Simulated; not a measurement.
SiS2 with Sb replacing Si, one structure, two calculations

Cell: a supercell of SiS2 (space group Ibam) built from a structure deposited in the COD, with the ions relaxed around the defect (PBE).

```
Sb Si S
1.0
    -2.78200    4.77250    8.32800
     5.56400   -9.54500    0.00000
     5.56400    9.54500   -5.55200
Sb Si S
1 11 24
Cartesian
  -0.0016 -0.0020 4.1637
  2.7863 4.7619 1.3869
  2.7798 -4.7740 6.8576
  5.5746 0.0053 4.1638
  2.7803 -4.7739 1.4712
  5.5549 0.0101 -1.3876
  -0.0019 -0.0018 1.2037
  2.7907 4.7710 -1.3831
  2.7802 -4.7740 4.1568
  5.5694 -0.0021 1.3927
  -0.0019 -0.0015 7.1154
  2.7736 4.7808 4.1706
  1.1878 1.1522 -0.1060
  3.9685 5.9089 -2.7691
  3.9635 -3.6156 2.8066
  6.7382 1.1354 0.0003
  1.2437 1.1950 5.7794
  3.9587 5.9019 2.7763
  1.6042 3.6385 2.7821
  4.3165 8.3469 0.2275
  4.3971 -1.1287 5.5509
  7.1538 3.6173 2.6701
  4.3826 -1.1292 0.0023
  7.1612 3.6126 -2.7456
  7.1832 -3.6319 0.0038
  9.8748 1.1842 -3.0040
  4.3988 1.1424 2.7783
  7.1535 5.9161 -0.0390
  1.6006 5.9182 5.5535
  4.3635 10.6860 2.8764
  1.2496 -1.1878 2.5476
  3.9591 3.6269 0.0018
  -1.5937 3.6258 5.5132
  1.1817 8.4092 2.7782
  3.9790 -5.9165 0.1003
  6.7260 -1.1377 -2.7724
```

Sites (sets of like atoms) are named by element and the number of their first atom in this list.

First run. Level of theory: DFT, PBE, plane waves and PAW, scalar-relativistic, 420 eV cutoff, Γ-centred 3×3×2 k-points, Fermi–Dirac smearing 0.01 eV, cell charge +1.

| site | atom | V_zz (10²¹ V/m²) | η |
| --- | --- | --- | --- |
| Sb | 1 | -1.40 | 0.84 |
| Si3 | 3 | 0.36 | 0.42 |
| Si5 | 5 | 0.63 | 0.73 |
| Si7 | 7 | 1.57 | 0.93 |
| Si9 | 9 | 0.18 | 0.21 |
| S14 | 14 | -13.23 | 0.59 |
| S16 | 16 | -13.13 | 0.59 |
| S17 | 17 | -18.21 | 0.83 |
| S19 | 19 | -13.26 | 0.58 |
| S21 | 21 | -13.16 | 0.59 |
| S26 | 26 | -18.21 | 0.84 |
| S29 | 29 | -13.10 | 0.61 |
| S31 | 31 | -18.24 | 0.84 |
| S32 | 32 | -13.06 | 0.61 |

Second run. The same atoms and settings, except that the functional is r2SCAN and the cutoff is 500 eV.

Task: What does the second run give?

Result: 

```json
{"site": "Sb", "atom": "1", "V_zz": "-1.70", "η": "0.64", "change of V_zz": "-0.30"}
{"site": "Si3", "atom": "3", "V_zz": "0.39", "η": "0.21", "change of V_zz": "+0.03"}
{"site": "Si5", "atom": "5", "V_zz": "0.66", "η": "0.60", "change of V_zz": "+0.03"}
{"site": "Si7", "atom": "7", "V_zz": "1.62", "η": "0.88", "change of V_zz": "+0.05"}
{"site": "Si9", "atom": "9", "V_zz": "0.21", "η": "0.54", "change of V_zz": "+0.03"}
{"site": "S14", "atom": "14", "V_zz": "-13.04", "η": "0.59", "change of V_zz": "+0.19"}
{"site": "S16", "atom": "16", "V_zz": "-12.95", "η": "0.59", "change of V_zz": "+0.18"}
{"site": "S17", "atom": "17", "V_zz": "-18.04", "η": "0.84", "change of V_zz": "+0.17"}
{"site": "S19", "atom": "19", "V_zz": "-13.08", "η": "0.58", "change of V_zz": "+0.18"}
{"site": "S21", "atom": "21", "V_zz": "-12.98", "η": "0.59", "change of V_zz": "+0.18"}
{"site": "S26", "atom": "26", "V_zz": "-18.03", "η": "0.85", "change of V_zz": "+0.18"}
{"site": "S29", "atom": "29", "V_zz": "-12.91", "η": "0.61", "change of V_zz": "+0.19"}
{"site": "S31", "atom": "31", "V_zz": "-18.05", "η": "0.85", "change of V_zz": "+0.19"}
{"site": "S32", "atom": "32", "V_zz": "-12.88", "η": "0.61", "change of V_zz": "+0.18"}
```

The largest change of V_zz is on Sb, from -1.40 to -1.70. In per cent, |V_zz| changes by +21 on Sb, +3 to +4 on Si, -1 on S (all sites that start above 0.5). Where |V_zz| stays above 0.1, η moves most on Si9, from 0.21 to 0.54. The table leaves out 19 of the 33 sites, with |V_zz| up to 13.37; their tensors move by 0.18 at most along any direction. The statements above cover all sites.

The defect repeats with the cell of 36 atoms, so it feels its images: sites between two images don't show the values beside a lone defect, and zeros or small values of η there can come from the images' arrangement. S and Si carry a gradient in the pure host already, so the values there aren't the defect's effect alone. A uniform background compensates the cell's charge. With these PAW files V_zz is typically within 2 to 3 % of all-electron values, but misses above 10 % occur on Sb.
For the first run: Without spin–orbit coupling (the program notes it for Sb) the gradients can shift by some per cent, and by up to a factor of two, as the program warns. With a gap of 1.0 eV on this mesh, small gradients can still move by 0.1 × 10²¹ V/m² or more as the k-mesh gets denser.
For the second run: Without spin–orbit coupling (the program notes it for Sb) the gradients can shift by some per cent, and by up to a factor of two, as the program warns.

Cost: of two timed runs behind this (inputs of 36 atoms), the shorter needed 3.8 min of wall time and the longer 4.7 min, on one thread of AMD EPYC 9R45 (Zen 5). Launch command: `dft run input.yaml --threads 1 --pin off --max-ram 3072MiB --backend cpu --events-out ev --progress --plain --runs-dir out`. The machines were shared, and the program was a development build.
